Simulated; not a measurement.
# Piezoelectric tensor of AlInSb2

The calculation used DFT LDA, scalar-relativistic, plane waves, PAW. Cutoff 420 eV, 12×12×12 k-points (Γ-centred), fixed occupations. No spin polarisation.

The cell, relaxed at this level:
```
Al In Sb
1.0
     2.21891    1.28109    7.24698
    -2.21891    1.28109    7.24698
     0.00000   -2.56218    7.24698
Al In Sb
1 1 2
Direct
  0.00052 0.00052 0.00052
  0.49930 0.49930 0.49930
  0.87920 0.87920 0.87920
  0.37098 0.37098 0.37098
```

Problem. Give the clamped-ion proper piezoelectric stress tensor e_iJ (C/m², Voigt columns xx yy zz yz xz xy).

Solution.
```
x    0.00  0.00  0.00  0.00 -0.39  0.53
y    0.53 -0.53  0.00 -0.39  0.00  0.00
z   -0.37 -0.37  0.70  0.00  0.00  0.00
```
Signs follow the orientation of the cell as given.

Whether AlInSb2 exists in this form wasn't checked.

Cost: 1 run of about 31 core-minutes, on Arm Neoverse V2 (shared hosts).